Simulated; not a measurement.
# Bi: the effect of functional

The system is Bi.

```
Bi
1.0
     2.26750    1.30914    3.93800
    -2.26750    1.30914    3.93800
     0.00000   -2.61828    3.93800
Bi
2
Direct
  0.76600 0.76600 0.76600
  0.23400 0.23400 0.23400
```

Alike in all runs:

| Property | Result |
| --- | --- |
| Program | unnamed code |
| Task | band structure |
| Potentials or basis | all-electron LAPW, scalar-relativistic |
| Cutoff | 214 eV (chosen from the basis error) |
| Basis error allowed | 0.001 eV/atom |
| k mesh | 7 × 7 × 7 |
| Occupations | fermi-dirac, width 0.05 eV |
| Spin | no spin polarisation |

Problem. One run gave: pressure 2.1 GPa; largest force 0.20 eV/Å. Which functional did it use?
A. PBE
B. PBEsol
C. LDA
D. r2SCAN

Solution. A.

```csv
functional,pressure (GPa),largest force (eV/Å)
PBEsol,-0.3,0.13
LDA,-1.6,0.05
r2SCAN,1.2,0.02
PBE,2.1,0.20
```

Cost: 4 timed runs behind this (inputs of 2 atoms) took 51 to 59 s of wall time each, on one thread of Intel Xeon at 2.5 GHz (Skylake/Cascade Lake). The hosts were shared, and the program was a development build.
